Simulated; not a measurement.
A run of the program is set up as follows.

File input.yaml:

```yaml
crystal:
  lattice:
    - [2.976, 0.0, 0.0]
    - [0.0, 2.976, 0.0]
    - [0.0, 0.0, 2.976]
  atoms:
    - { symbol: Fe, position: [0.0, 0.0, 0.0], spin: 3.0 }
    - { symbol: Ti, position: [0.5, 0.5, 0.5], spin: 1.0 }
hamiltonian:
  xc: r2scan
  pseudopotentials: { kind: paw }
  hubbard:
    sites:
      - { species: Fe, l: d, u_eff: 3.0 }
      - { species: Ti, l: d, u_eff: 3.5 }
magnetization:
  spin_polarized: true
kpoints:
  mp_grid: { grid: [9, 9, 9] }
scf:
  occupations: { method: methfessel_paxton, width: 0.1 }
output:
  forces: true
  stress: true
  eigenvalues: true
```

Potentials or basis: built-in PAW.

The run is started by

```console
$ dft run input.yaml --threads 2 --pin off --max-ram 5632MiB --backend cpu --events-out ev --progress --plain --runs-dir out
```

Task: What does it give for the absolute moment?

Result: 5.04 μB per cell.

Task: What does it give for the pressure?

Result: 26.9 GPa.

Eigenvalues of the final occupation matrices:
```csv
site,spin,trace,eigenvalues
site 1,1,4.80,0.96 0.96 0.96 0.96 0.96
site 1,2,2.01,0.16 0.16 0.56 0.56 0.56
site 2,1,0.42,0.06 0.06 0.10 0.10 0.10
site 2,2,2.53,0.40 0.40 0.58 0.58 0.58
```

Caveat: the magnetic or orbital state may not be the lowest; the PAW data sets come from PBE, with cores solved anew for the run's functional, which leaves a small shift of forces and pressure; the U is typed as a test and isn't derived for this compound; the starting moments weren't kept. The state reached can hang on the start; a lower one may exist.

Time and hardware: the r2SCAN+U single point behind this (2 atoms in its input) needed 8.9 s of wall time on 2 threads of Intel Xeon Platinum 8175M (Skylake/Cascade Lake), with a peak memory of 0.46 GiB. The host was shared, and the program was a development build.
